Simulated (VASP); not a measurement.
The system is TiRu.

```
Ti Ru
1.0
     3.06957    0.00000    0.00000
     0.00000    3.06957    0.00000
     0.00000    0.00000    3.06957
Ti Ru
1 1
Direct
  0.00000 0.00000 0.00000
  0.50000 0.50000 0.50000
```

The cell comes from a database or a generator and needn't be the stable form of this composition.

```yaml
Program: VASP 6.6.1
Task: relaxation of cell and atoms
Functional: PBE
Dispersion: D3(BJ)
Potentials_or_basis: VASP PAW PBE potentials, release 64 (Ti_sv, Ru_pv)
Cutoff: 600 eV
k_mesh: 6 × 6 × 6
Occupations: gaussian, width 0.1 eV
Spin: no spin polarisation
```

At the start: pressure -5.1 GPa; volume 14.46 Å³/atom.

Question: Where does the relaxation end?

Answer: Over 3 steps the energy falls by 5.6 meV/atom and the volume is 14.13 Å³/atom (-2.3 %); space group Pm-3m (No. 221, to 0.05 Å).

The path:
```
step  energy change (eV)  largest force (eV/Å)  pressure (GPa)  volume (Å³)
   1              0.0000                0.0000           -5.13        28.92
   2              0.0296                0.0000           11.19        27.03
   3             -0.0111                0.0000           -0.06        28.25
```

Final structure:
```
Ti Ru
1.0
     3.04574    0.00000    0.00000
     0.00000    3.04574    0.00000
     0.00000    0.00000    3.04574
Ti Ru
1 1
Direct
  0.00000 0.00000 0.00000
  0.50000 0.50000 0.50000
```

Caveat: pairwise dispersion overbinds metals, which lowers pressure and volume.

Run time: the PBE+D3(BJ) cell relaxation behind this (2 atoms in its input) needed 26 s (wall time) on one MPI rank of AMD EPYC 9R45 (Zen 5). Command: `mpirun -np 1 vasp_std > vasp.out`. The host was shared with other jobs.
